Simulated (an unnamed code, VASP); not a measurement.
## WS2 (Tungstenite): VASP beside the unnamed code

```
W S
1.0
     3.17006    0.00000    0.00000
    -1.58503    2.74535    0.00000
     0.00000    0.00000   12.57855
W S
2 4
Direct
  0.33333 0.66667 0.25000
  0.66667 0.33333 0.75000
  0.33333 0.66667 0.62494
  0.66667 0.33333 0.12494
  0.33333 0.66667 0.87506
  0.66667 0.33333 0.37506
```

Alike in both runs: functional PBE; dispersion D3(BJ); k mesh 10 × 10 × 2; occupations gaussian, width 0.05 eV; no spin polarisation.

The unnamed code relaxed the structure, and its values are those at the end. VASP's run is a single point on that final structure, the one shown.

```csv
,VASP,unnamed code
version,VASP 6.6.1,unnamed code
potentials or method,"VASP PAW PBE potentials, release 64 (W_sv, S)","scalar-relativistic, plane waves, PAW"
plane-wave cutoff (eV),520,420
valence electrons in the cell,52,52
```

```tsv
	VASP	unnamed code	unnamed code less VASP
gap on the k mesh at the Fermi level (eV)	1.17	1.15	-0.015
least direct gap on the mesh (eV)	2.13	2.13	-0.002
pressure (GPa)	-1.7	-1.7	+0.03
```

Caveats: spin-orbit coupling is left out, which moves the levels of the heavy elements. A k mesh can miss the band edges. PBE gaps usually lie below the measured ones, often by a third to a half.

Time and hardware:

- unnamed code: 6.1 s of wall time on 4 threads of an Arm Neoverse V1, started by `dft run input.yaml --threads 4 --pin off --max-ram 10240MiB --backend cpu --events-out ev --progress --plain --runs-dir out`.

Each time is that of a single run on a host shared with other jobs, which can slow it. The unnamed code's time covers its whole relaxation, of 4 steps. The unnamed code was a development build. These times show the scale of the cost.
